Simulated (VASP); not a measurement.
**ScS: single point with PBE**

ScS:

```
Sc S
1.0
     0.00000    2.54426    2.58300
     2.54426    0.00000    2.58300
     2.54426    2.54426    0.00000
Sc S
1 1
Direct
  0.50000 0.50000 0.50000
  0.00000 0.00000 0.00000
```

The cell isn't the ideal one: strain -0.015 along x and y, +0.000 along z, atoms carried along.

- Program: VASP 6.6.1
- Task: single point
- Functional: PBE
- Potentials or basis: VASP PAW PBE potentials, release 64 (Sc_sv, S)
- Cutoff: 520 eV
- k mesh: 16 × 16 × 16
- Occupations: gaussian, width 0.15 eV
- Spin: no spin polarisation
- Dipole correction: no
- Further INCAR settings: ALGO = Normal; EDIFF = 1e-06; NBANDS = 16

The pressure is 7.2 GPa. The band gap on the k mesh is none (metal or under the smearing width).

Stress tensor (GPa, compression positive):
```
8.51 0.00 0.00
0.00 8.51 0.00
0.00 0.00 4.49
```

Levels at points of the mesh, in eV from the Fermi level:
```
           k point  band 5  band 6  band 7  band 8  band 9  band 10  band 11  band 12  band 13  band 14
(0.00, 0.00, 0.00)  -15.78   -3.01   -2.98   -2.98   -0.45    -0.32    -0.32     0.13     0.19     2.94
(0.50, 0.00, 0.00)  -14.23   -7.71   -5.14   -5.13    1.82     1.86     2.13     2.41     4.76     4.93
(0.50, 0.50, 0.00)  -14.59   -6.56   -4.22   -4.22   -2.35     1.05     2.41     2.41     2.86     3.61
(0.50, 0.00, 0.50)  -14.56   -6.48   -4.32   -4.29   -2.35     1.10     2.37     2.44     2.87     3.58
```

It took 98 s on 1 thread of AMD EPYC 9R45 (Zen 5), on a shared host, peak memory 0.27 GiB.
